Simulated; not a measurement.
Runs of the program on HfC. The structure is hexagonal, space group P6_3/mmc (No. 194). Conventional cell: a = 3.343 Å, b = 3.343 Å, c = 5.203 Å, α = 90.00°, β = 90.00°, γ = 120.00°. Hf (site symmetry -6m2) has 6 C at 2.33 Å as nearest neighbours. C (site symmetry -3m) is surrounded by 6 Hf at 2.33 Å and 2 C at 2.60 Å. The cell comes from a database or a generator and needn't be the stable form of this composition.

```csv
task,level,potentials or basis,cutoff (eV),basis error allowed,pressure (GPa),V0 of scaled cells (Å³/atom),B0 (GPa)
single point,PBEsol,"all-electron LAPW, scalar-relativistic",302,0.001 eV/atom,-7.3,-,-
band structure,PBEsol,all-electron PAW datasets made for the crystal,400,-,-7.3,-,-
equation of state,r2SCAN,"all-electron LAPW, scalar-relativistic",-,0.002 eV/atom,-,12.44,243
equation of state,PBEsol,"all-electron LAPW, scalar-relativistic",-,0.001 eV/atom,-,12.20,(a)
band structure,r2SCAN,"all-electron LAPW, scalar-relativistic",278,0.002 eV/atom,(b),-,-
```

Alike in all rows: no spin polarisation; cell as given; k mesh 9 × 9 × 5; smearing fermi-dirac 0.05 eV.

**Question.** Estimate the missing entries.

**Answer.** (a) 247; (b) -2.7.

Caveats: the cell was scaled at fixed shape and fractional positions, which overstates the stiffness of a crystal with free parameters, most of all of layers and chains (some runs).

Not every run made on this cell is shown here.

Wall time of the runs with 4 atoms in the input: PBEsol single point, 16 s; PBEsol band structure, 17 s; r2SCAN band structure, 22 s; PBEsol equation of state, 1.8 min; r2SCAN equation of state, 1.9 min. They ran on 2 threads of AMD EPYC 7R13 (Zen 3) or Arm Neoverse V2. This isn't a like-for-like benchmark. The hosts were shared, so the times are rough. The program was a development build.
